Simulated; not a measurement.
Input and command of a calculation (plane waves; scalar-relativistic PAW potentials unless the input names others):

```yaml
crystal:
  lattice:
    - [4.7899969748, 0.0, 0.0]
    - [-2.3949984874, 4.1482590642, 0.0]
    - [0.0, 0.0, 7.8993167808]
  atoms:
    - { symbol: Sr, position: [0.0, 0.0, 0.0] }
    - { symbol: Cd, position: [0.3333333333, 0.6666666667, 0.6322585245] }
    - { symbol: Cd, position: [0.6666666667, 0.3333333333, 0.3677414755] }
    - { symbol: Sb, position: [0.3333333333, 0.6666666667, 0.2500364413] }
    - { symbol: Sb, position: [0.6666666667, 0.3333333333, 0.7499635587] }
kpoints:
  mp_grid: { grid: [12, 12, 6] }
hamiltonian:
  xc: lda
scf:
  occupations: { method: gaussian, width: 0.1 }
output:
  forces: true
  eigenvalues: true
  stress: true
```

```bash
dft run input.yaml --threads 1 --pin off --max-ram 2560MiB --backend cpu --events-out ev --progress --plain --runs-dir out
```

Abridged log:
```
Pseudopotentials: kind: paw
Pseudopotential: Sr, paw, valence charge 10, recommended cutoff 420 eV (normal)
Pseudopotential: Cd, paw, valence charge 20, recommended cutoff 420 eV (normal)
Pseudopotential: Sb, paw, valence charge 15, recommended cutoff 420 eV (normal)
Functional definition: SPW92
Crystal: 5 atoms, lattice volume = 156.961 Å³
Basis set: ecut = 420 eV, 3027 PW (Γ)
Bands: 48, of which v1, the nominal top of the filled ones, is band 40 counted from 1 (39 counted from 0)
Symmetry: 12 space group operations
Space group: P-3m1 (ITA 164), of the structure as read, at distance tolerance 5.4e-5 Å
k-points: 100 of 864
Initial density: superposition of atomic densities (neutral atoms: chi_scale 0, normalization atom), corrected by the library's trained network
Initial wavefunctions: pseudopotential atomic-orbital guess
Functional: x = slater, c = lda
SCF iter   1: F=—  HF=-32354.159613 eV  |F-HF|=—  |Δ(HF+E_count)|=         —  Δρ=7.24e-3  dr2=6.14e-2  ethr=1.77e-3  ⟨swp⟩=8.9  Hψ=21301  notcnv=0
SCF iter   2: F=—  HF=-32354.147366 eV  |F-HF|=—  |Δ(HF+E_count)|=   1.22e-2  Δρ=2.80e-3  dr2=7.11e-3  ethr=7.68e-5  ⟨swp⟩=2.8  Hψ=9795  notcnv=0
SCF iter   3: F=—  HF=-32354.146159 eV  |F-HF|=—  |Δ(HF+E_count)|=   1.21e-3  Δρ=9.05e-4  dr2=9.99e-4  ethr=8.89e-6  ⟨swp⟩=2.5  Hψ=7705  notcnv=0
automatic band count: iteration 3 solves 47 bands in place of 48: the levels show a gap, and the empty bands left out lie too high to hold charge; the band table lists the bands solved (type scf.n_extra_bands for more)
SCF iter   4: F=—  HF=-32354.146100 eV  |F-HF|=—  |Δ(HF+E_count)|=   5.83e-5  Δρ=1.57e-4  dr2=7.75e-5  ethr=1.25e-6  ⟨swp⟩=2.0  Hψ=4909  notcnv=0
SCF iter   5: F=—  HF=-32354.146108 eV  |F-HF|=—  |Δ(HF+E_count)|=   7.36e-6  Δρ=7.07e-5  dr2=9.21e-6  ethr=9.69e-8  ⟨swp⟩=2.9  Hψ=7652  notcnv=0
SCF iter   6: F=—  HF=-32354.146109 eV  |F-HF|=—  |Δ(HF+E_count)|=   1.07e-6  Δρ=2.66e-5  dr2=1.48e-6  ethr=1.15e-8  ⟨swp⟩=2.3  Hψ=7169  notcnv=0
SCF iter   7: F=—  HF=-32354.146108 eV  |F-HF|=—  |Δ(HF+E_count)|=   1.22e-7  Δρ=6.60e-6  dr2=1.42e-7  ethr=1.85e-9  ⟨swp⟩=2.5  Hψ=8375  notcnv=0
SCF iter   8: F=-32354.146109 eV  HF=-32354.146109 eV  |F-HF|=1.07e-9  |Δ(HF+E_count)|=   2.20e-8  Δρ=1.54e-6  dr2=9.23e-9  ethr=1.25e-10  ⟨swp⟩=8.8  Hψ=17724  notcnv=0
SCF 1 converged in 8 iterations: F = -32354.146109 eV  dr2 = 9.23e-9
SCF converged after 8 iterations
Free energy (F): -32354.146109 eV
Harris-Foulkes:  -32354.146109 eV  (|F-HF|=1.07e-9)
Internal energy: -32354.145099 eV  (E = F + TS)
E sigma→0 (E₀):  -32354.145604 eV
Entropy (-TS):   -0.001010 eV (-0.202 meV/atom)
Fermi energy:    8.825937 eV
--- Forces (eV/Å), atoms counted from 1 ---
  atom   1  Sr     0.00000000     0.00000000     0.00000000
  atom   2  Cd     0.00000000     0.00000000    -0.01210728
  atom   3  Cd     0.00000000     0.00000000     0.01210728
  atom   4  Sb     0.00000000     0.00000000     0.23723206
  atom   5  Sb     0.00000000     0.00000000    -0.23723206
--- Stress (GPa, compression-positive) ---
       -3.994868       0.000000       0.000000
        0.000000      -3.994868       0.000000
        0.000000       0.000000      -3.885144
  P = ⅓ Tr σ = -3.9583 GPa (-39.583 kbar)
```

Apart from outputs, empty bands and the relaxation, which only the reference makes, the input differs from a reference run on usual settings in hamiltonian.xc: "pbe" → "lda"; basis.ecutwfc: 420 → not typed. The reference, at the same geometry, ended its own course with pressure 0.01 GPa, largest force 0.003 eV/Å, no gap on the mesh. This run converged in 8 SCF iterations with a total energy on another zero, pressure -3.96 GPa, largest force 0.237 eV/Å, no gap on the mesh.

Time: 29 s on 1 thread of Arm Neoverse V2, with other jobs on the host, peak memory 0.72 GiB.